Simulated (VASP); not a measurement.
Set up this calculation in VASP 6.6.1, as the native input.

| Item | Value |
| --- | --- |
| Task | relaxation of cell and atoms |
| Functional | PBE |
| Potentials or basis | VASP PAW PBE potentials, release 64 (Hf_pv, B) |
| Cutoff | 600 eV |
| k mesh | 10 × 10 × 10 |
| Occupations | gaussian, width 0.05 eV |
| Spin | no spin polarisation |
| Further INCAR settings | ALGO = Normal; EDIFF = 1e-06; IBRION = 2; EDIFFG = -0.005; NSW = 60; ISIF = 3 |

The structure of HfB lies in POSCAR:

```
HfB
1.0
    0.0000000000      2.3100000000      2.3100000000
    2.3100000000      0.0000000000      2.3100000000
    2.3100000000      2.3100000000      0.0000000000
Hf B
1 1
Direct
    0.4930353800      0.4416160100      0.5768039400
    0.0069646200      0.0583839900      0.9231960600
```

The cell isn't the ideal one: atom 2 moved 0.45 Å.

The input as run:

INCAR

```
PREC = Accurate ; ENCUT = 600
EDIFF = 1E-6 ; ISMEAR = 0
SIGMA = 0.05 ; LREAL = False
LASPH = True ; NELM = 100
ALGO = Normal ; ISIF = 3
LWAVE = False ; LCHARG = False
GGA = PE ; IBRION = 2
NSW = 60 ; EDIFFG = -0.005
```

KPOINTS

```
regular mesh
0
Gamma
  10 10 10
```

Potentials or basis: VASP PAW PBE potentials, release 64 (Hf_pv, B).

Command:

```bash
$ cat potpaw_PBE.64/Hf_pv/POTCAR potpaw_PBE.64/B/POTCAR > POTCAR
$ mpirun -np 1 vasp_std > vasp.out
```

Results of the run:

| Quantity | Value |
| --- | --- |
| Relaxed volume | 14.14 Å³/atom |
| Relaxed cell | a = 3.436 Å, b = 3.424 Å, c = 3.415 Å, α = 59.68°, β = 59.80°, γ = 59.89° |
| Space group after relaxing (to 0.05 Å) | Fm-3m (No. 225) |
| Energy gained by relaxing | 769.4 meV/atom |
| Ionic steps | 16 |
| Pressure after relaxing | 0.0 GPa |
| Largest force after relaxing | 0.003 eV/Å |
| Band gap on the k mesh | none (metal or under the smearing width) |

Run time: 15 min on 1 thread of Intel(R) Xeon(R) Platinum 8488C (Sapphire Rapids), on a shared host, peak memory 0.35 GiB.
